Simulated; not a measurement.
# AlN with Ge replacing Al: Gradients around a point defect

Defect: Ge replacing Al, cell charge +1, 48 atoms; a supercell of AlN (wurtzite type, P6_3mc) built from a structure deposited in the COD (the entry's cell lengths or inner coordinates differ somewhat from later room-temperature determinations), with all atoms left at the host's positions.

```cif
data_structure
_symmetry_space_group_name_H-M 'P 1'
_symmetry_Int_Tables_number 1
_cell_length_a 9.3390
_cell_length_b 6.2260
_cell_length_c 9.9620
_cell_angle_alpha 90.000
_cell_angle_beta 90.000
_cell_angle_gamma 120.000
_cell_volume 501.63
loop_
_atom_site_label
_atom_site_type_symbol
_atom_site_fract_x
_atom_site_fract_y
_atom_site_fract_z
_atom_site_occupancy
Ge1 Ge 0.11111 0.33333 0.00000 1
Al2 Al 0.11111 0.33333 0.50000 1
Al3 Al 0.11111 0.83333 0.00000 1
Al4 Al 0.11111 0.83333 0.50000 1
Al5 Al 0.44444 0.33333 0.00000 1
Al6 Al 0.44444 0.33333 0.50000 1
Al7 Al 0.44444 0.83333 0.00000 1
Al8 Al 0.44444 0.83333 0.50000 1
Al9 Al 0.77778 0.33333 0.00000 1
Al10 Al 0.77778 0.33333 0.50000 1
Al11 Al 0.77778 0.83333 0.00000 1
Al12 Al 0.77778 0.83333 0.50000 1
Al13 Al 0.22222 0.16667 0.25000 1
Al14 Al 0.22222 0.16667 0.75000 1
Al15 Al 0.22222 0.66667 0.25000 1
Al16 Al 0.22222 0.66667 0.75000 1
Al17 Al 0.55556 0.16667 0.25000 1
Al18 Al 0.55556 0.16667 0.75000 1
Al19 Al 0.55556 0.66667 0.25000 1
Al20 Al 0.55556 0.66667 0.75000 1
Al21 Al 0.88889 0.16667 0.25000 1
Al22 Al 0.88889 0.16667 0.75000 1
Al23 Al 0.88889 0.66667 0.25000 1
Al24 Al 0.88889 0.66667 0.75000 1
N25 N 0.11111 0.33333 0.19000 1
N26 N 0.11111 0.33333 0.69000 1
N27 N 0.11111 0.83333 0.19000 1
N28 N 0.11111 0.83333 0.69000 1
N29 N 0.44444 0.33333 0.19000 1
N30 N 0.44444 0.33333 0.69000 1
N31 N 0.44444 0.83333 0.19000 1
N32 N 0.44444 0.83333 0.69000 1
N33 N 0.77778 0.33333 0.19000 1
N34 N 0.77778 0.33333 0.69000 1
N35 N 0.77778 0.83333 0.19000 1
N36 N 0.77778 0.83333 0.69000 1
N37 N 0.22222 0.16667 0.44000 1
N38 N 0.22222 0.16667 0.94000 1
N39 N 0.22222 0.66667 0.44000 1
N40 N 0.22222 0.66667 0.94000 1
N41 N 0.55556 0.16667 0.44000 1
N42 N 0.55556 0.16667 0.94000 1
N43 N 0.55556 0.66667 0.44000 1
N44 N 0.55556 0.66667 0.94000 1
N45 N 0.88889 0.16667 0.44000 1
N46 N 0.88889 0.16667 0.94000 1
N47 N 0.88889 0.66667 0.44000 1
N48 N 0.88889 0.66667 0.94000 1
```

Atoms are numbered from 1 in the order listed; like atoms form one site, named after its first atom.

The defect sits at fractional position (0.1111, 0.3333, 0.0000).

Level of theory: DFT, PBE, plane waves and PAW, scalar-relativistic, 420 eV cutoff, Γ-centred 3×4×2 k-points, Fermi–Dirac smearing 0.01 eV, cell charge +1.

Conventions: |V_zz| ≥ |V_yy| ≥ |V_xx|, η = (V_xx − V_yy)/V_zz, C_Q = eQV_zz/h.

Moments used: Q(73Ge) = -196.0 mb; Q(14N) = 20.44 mb; Q(27Al) = 146.6 mb.

The last gradient column comes from a run on the pure host: its own cell of 4 atoms at the same lattice, PBE, 12×12×7 k-points, atoms as given. Small differences can come from the two k-meshes. Its pressure is 4 GPa.

(1) What gradients do the nuclei at and around the defect feel?

Results:

(1) The run is not spin-polarised.

```tsv
site	atoms alike	distance (Å)	V_zz (10²¹ V/m²)	η	C_Q (MHz)	V_zz (η) in the pure host
Ge	1	0.00	-0.37	0.39	1.78	Al 0.25 (0.00)
N25	1	1.89	4.09	0.03	2.02	-0.050 (0.00)
N46	1	1.89	4.31	0.08	2.13	-0.050 (0.00)
N40	1	1.89	4.34	0.08	2.14	-0.050 (0.00)
N38	1	1.89	4.33	0.08	2.14	-0.050 (0.00)
Al21	1	3.07	0.49	0.52	1.74	0.25 (0.00)
Al22	1	3.07	0.88	0.18	3.13	0.25 (0.00)
Al15	1	3.07	0.43	0.53	1.53	0.25 (0.00)
Al16	1	3.07	0.91	0.14	3.21	0.25 (0.00)
Al4	1	5.87	0.41	0.14	1.47	0.25 (0.00)
N41	1	6.47	0.068	0.81	0.034	-0.050 (0.00)
```

The nearest sites are listed, then the nearest (where missing) and the farthest of each element: 11 of 48 sites, with |V_zz| up to 0.91 on the others.

Against the pure host, among the host's own atoms, the gradient tensor moves most on N40 at 1.89 Å, by 4.32 along its most changed direction (V_zz from -0.050 to 4.34, now along another axis); on N41, the farthest listed (6.47 Å), it moves by 0.12. On N46, N40, N38, Al21 and Al15 the largest value lies along another axis than in the host, so the two V_zz can't be compared directly. On N25 and N41 the defect's part outweighs the host's, and V_zz turns sign along the same axis.

The impurity has 4 N at 1.89 Å; also 1 N at 3.09 Å.

The defect repeats with the cell of 48 atoms, so it feels its images. Al4 and N41 lie about as near to a second image as to the first, so V_zz and η there (zeros too) aren't those beside a lone defect. The shape of the repeated cell lowers the symmetry of the defect's site from 3m to 1, so η and the spread among like neighbours partly reflect the cell. A uniform background compensates the cell's charge. The cell keeps the host's lattice, and with the defect in it the PBE pressure is 6 GPa (in a charged cell this depends on the convention for the mean potential). The neighbours have not yet relaxed around the defect (largest force 1.2 eV/Å), and relaxing can change the values around it severalfold.

The run took 2.5 min of wall time (2.5 min of CPU time) and 1.3 GiB at its peak, on 1 thread of Arm Neoverse V2 (aarch64; 8 cores open to the job, memory cap 3.0 GiB, no GPU), a shared host with a load of 0.3 a core.
